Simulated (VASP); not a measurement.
Runs of VASP 6.6.1 on MnO. It takes space group P6_3mc (No. 186, hexagonal). The conventional cell has a = 3.372 Å, b = 3.372 Å, c = 5.385 Å, α = 90.00°, β = 90.00°, γ = 120.00°. Around Mn (site symmetry 3m) lie 4 O at 1.96 to 2.08 Å. O (site symmetry 3m) has 4 Mn at 1.96 to 2.08 Å as nearest neighbours. Measurements of this composition are mostly on another form, of space group No. 225.

```csv
level,spin,U,fixed moment (μB),gap on the mesh (eV),pressure (GPa),moment (μB),largest force (eV/Å)
PBEsol+U,"collinear, ferromagnetic start",Mn d U = 7 eV,2,-,-12.9,2.00,1.62
PBEsol+U,"collinear, random start",Mn d U = 7 eV,-,0.15,8.4,10.00,0.97
PBEsol+U,"collinear, ferrimagnetic start",Mn d U = 7 eV,-,0.99,6.5,0.00,0.85
PBEsol,"collinear, antiferromagnetic start",-,-,none,(a),0.00,0.05
PBEsol,off,-,-,none,-35.0,-,0.30
PBEsol+U,"collinear, antiferromagnetic start",Mn d U = 7 eV,-,0.99,(b),0.00,0.85
PBEsol+U,"collinear, ferromagnetic start",Mn d U = 7 eV,-,0.15,8.4,10.00,0.97
PBEsol,"collinear, ferromagnetic start",-,4,-,-28.2,4.00,0.06
```

Alike in all rows: task single point; potentials or basis VASP PAW PBE potentials, release 64 (Mn_pv, O); cell as given; k mesh 6 × 6 × 4; cutoff (eV) 520; smearing gaussian 0.05 eV.

Problem. Fill in the values left out.

Solution. (a) -5.4; (b) 6.4.

Caveats: the PAW data sets were made with another functional, which shifts forces and pressure a little; the moment is held away from its start (some runs); the total moment is fixed, so each spin has its own Fermi level (some runs); semilocal functionals often make such compounds metallic where correlation or magnetic order opens a gap, which also shifts bond lengths (some runs); the pressure on the cell as given is tens of GPa (some runs).

A k mesh can miss the band edges.

A gap of «none» marks a metal or a gap under the smearing width.

Wall-clock times with 4 atoms in the input: PBEsol single point (3 runs), 29 to 72 s each; PBEsol+U single point (5 runs), 48 to 86 s each. They ran on one MPI rank of Intel Xeon Platinum 8488C (Sapphire Rapids). Launch command: `mpirun -np 1 vasp_std > vasp.out`. This isn't a like-for-like benchmark. The hosts were shared with other jobs.
